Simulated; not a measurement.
HfGe₂: all-electron results

```
CELL_PARAMETERS angstrom
1.90770 -7.50200 0.00000
1.90770 7.50200 0.00000
0.00000 0.00000 3.77980
ATOMIC_POSITIONS crystal
Hf 0.89400 0.10600 0.75000
Hf 0.10600 0.89400 0.25000
Ge 0.25000 0.75000 0.75000
Ge 0.75000 0.25000 0.25000
Ge 0.55900 0.44100 0.75000
Ge 0.44100 0.55900 0.25000
```

Atoms are numbered in the order listed.

The cell is COD entry 2310673, as deposited and not checked against the literature; nothing was relaxed.

Spin–orbit coupling is left out, though it moves levels of the heavy atoms by tenths of an eV or more.

All numbers are computed: DFT, PBE, all-electron LAPW, scalar-relativistic; DFT, PBE, PAW with the program's default frozen-core files, scalar-relativistic.

For LAPW: a Γ-centred 8×8×7 k mesh, Fermi–Dirac smearing of 0.08 eV, basis error target 0.5 meV/atom, no spin polarisation. PAW takes a cutoff of 420 eV at this cell. The runs share mesh, smearing and spin set-up. Values come from LAPW unless marked.

- Pressure at this cell: 1.00 GPa
- Band gap: none: bands cross the Fermi level, a metal
- Stress xx, yy, zz (compression positive): 0.66, 1.10, 1.25 GPa
- Largest force: 0.00462 Ha/bohr on Ge5
- Density of states at the Fermi level (0.2 eV bin): 0.95 states/eV per cell
- Löwdin charges (with 0.16 e of the cell spilling out of the atomic basis, so their sizes and signs hang on that basis): Hf1 0.30, Ge3 -0.07, Ge5 -0.15 e
- Bader charges (from the PAW run): Hf1 +1.39, Ge3 -0.53, Ge5 -0.86 e
- Volume per atom: 121.7 bohr³

Of two timed runs behind this (inputs of 6 atoms), the shorter took 28 s of wall time and the longer 77 s, on 2 threads (processor not recorded). The program was a development build.
